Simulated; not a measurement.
**EuZn2P2 (P-3m1): magnetic orders compared**

The task here is to estimate one member of a computed series from the others.

Method: DFT PBE+U (U_eff = 6 eV on Eu 4f), scalar-relativistic, plane waves, PAW.

### Starting point

The structure is trigonal, space group P-3m1 (No. 164). Conventional cell: a = 4.096 Å, b = 4.096 Å, c = 7.007 Å, α = 90.00°, β = 90.00°, γ = 120.00°. Eu (site symmetry -3m) is surrounded by 6 P at 3.03 Å. Zn (site symmetry 3m) has 4 P at 2.46 to 2.53 Å as nearest neighbours. P (site symmetry 3m) is surrounded by 4 Zn at 2.46 to 2.53 Å and 3 Eu at 3.03 Å.

Coordinates:

```xyz
5
Lattice="4.0956 0.0000 0.0000 -2.0478 3.5469 0.0000 0.0000 0.0000 7.0071" Properties=species:S:1:pos:R:3 pbc="T T T"
Eu    0.0000    0.0000    0.0000
Zn    2.0478    1.1823    2.5771
Zn    0.0000    2.3646    4.4301
P     2.0478    1.1823    5.1112
P     0.0000    2.3646    1.8960
```

An earlier run at PBE+U (U_eff = 6 eV on Eu 4f) left this cell at 20.358 Å³/atom and 0.00 GPa (12×12×6 mesh).

Set-up of the first run:

Contents of input.yaml:

```yaml
crystal:
  lattice:
    - [4.0955623601, 0.0, 0.0]
    - [-2.04778118, 3.5468610466, 0.0]
    - [0.0, 0.0, 14.0142925154]
  atoms:
    - { symbol: Eu, position: [0.0, 0.0, 0.0], spin: 7.0 }
    - { symbol: Zn, position: [0.6666666667, 0.3333333333, 0.1838883052] }
    - { symbol: Zn, position: [0.3333333333, 0.6666666667, 0.3161116948] }
    - { symbol: P, position: [0.6666666667, 0.3333333333, 0.3647115844] }
    - { symbol: P, position: [0.3333333333, 0.6666666667, 0.1352884156] }
    - { symbol: Eu, position: [0.0, 0.0, 0.5], spin: 7.0 }
    - { symbol: Zn, position: [0.6666666667, 0.3333333333, 0.6838883052] }
    - { symbol: Zn, position: [0.3333333333, 0.6666666667, 0.8161116948] }
    - { symbol: P, position: [0.6666666667, 0.3333333333, 0.8647115844] }
    - { symbol: P, position: [0.3333333333, 0.6666666667, 0.6352884157] }
basis:
  ecutwfc: 420
  ecutrho_ratio: 4
kpoints:
  mp_grid: { grid: [4, 4, 1] }
hamiltonian:
  xc: pbe
  hubbard: { sites: [{ species: Eu, l: f, u_eff: 6.0 }] }
scf:
  occupations: { method: gaussian, width: 0.05 }
output:
  forces: true
  stress: true
  eigenvalues: true
  populations: true
  hubbard: { sites: [{ species: Eu, l: f }] }
magnetization:
  spin_polarized: true
```

On the command line:

```sh
> dft run input.yaml --threads 8 --pin off --max-ram 22528MiB --backend cpu --events-out ev --progress --plain --runs-dir out
```

Steps of the session up to this table: Coarse mesh, to find the state of the open shells; Ferromagnetic, larger cell; Antiferromagnetic, propagation vector (0, 0, 1/2); Antiferromagnetic, propagation vector (0, 1/2, 0); Antiferromagnetic, propagation vector (0, 1/2, 1/2).

One of the session's tables, all rows but one given; the rest of the session is left out.

| order | above the lowest (meV/atom) | gap on the mesh (eV) |
| --- | --- | --- |
| ferromagnetic | 0.1 | 0.30 |
| antiferromagnetic, propagation vector (0, 0, 1/2) | 0.0 | 0.47 |
| antiferromagnetic, propagation vector (0, 1/2, 0) | ? | ? |
| antiferromagnetic, propagation vector (0, 1/2, 1/2) | 1.2 | 0.53 |

**Question.** Estimate the row for antiferromagnetic, propagation vector (0, 1/2, 0).

**Answer.** above the lowest (meV/atom): 1.1; gap on the mesh (eV): 0.53. In the column «above the lowest (meV/atom)» it lies between ferromagnetic (0.1) and antiferromagnetic, propagation vector (0, 1/2, 1/2) (1.2).

Caveats from the session: Only these orders were tried, at zero temperature; the one found in experiment may not be among them. Warnings in the runs' records: stability check not made.

Wall-clock times, where recorded: PBE+U fixed-volume relaxation (5 atoms), 18 s; PBE+U single point (12 runs, 10 atoms), 5.1 s to 1.7 min each; PBE+U cell relaxation (10 atoms), 38 s. They ran on 8 threads of Arm Neoverse V2. The times give a sense of scale, and aren't a controlled comparison. The hosts were shared with other jobs. The program was a development build.
